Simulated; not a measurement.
Wanted: the native input for a run.

```
Task                : single point
Functional          : PBE
Potentials or basis : built-in PAW
Cutoff              : 420 eV (not typed: the program's choice for these potentials)
k mesh              : 12 × 12 × 11
Occupations         : gaussian, width 0.012 eV
Spin                : no spin polarisation
```

Si:

```
Si
1.0
     2.62054    0.00000    0.00000
    -1.31027    2.26946    0.00000
     0.00000    0.00000    2.46635
Si
1
Direct
  0.00000 0.00000 0.00000
```

This isn't the form of Si at room conditions, which is diamond.

One way to write it, as run:

input.yaml

```yaml
crystal:
  lattice:
    - [2.6205428149, 0.0, 0.0]
    - [-1.3102714075, 2.2694566494, 0.0]
    - [0.0, 0.0, 2.46635439]
  atoms:
    - { symbol: Si, position: [0.0, 0.0, 0.0] }
hamiltonian:
  xc: pbe
  pseudopotentials: { kind: paw }
kpoints:
  mp_grid: { grid: [12, 12, 11] }
scf:
  occupations: { method: gaussian, width: 0.012 }
output:
  forces: true
  stress: true
  eigenvalues: true
```

Potentials or basis: built-in PAW.

The run is started by

```sh
$ dft run input.yaml --threads 2 --pin off --max-ram 5632MiB --backend cpu --events-out ev --progress --plain --runs-dir out
```

It gave:

```
Pressure               : 3.1 GPa
Band gap on the k mesh : none (metal or under the smearing width)
```

Wall time 0.54 s on 2 threads of Arm Neoverse V1, on a shared host, peak memory 0.25 GiB.
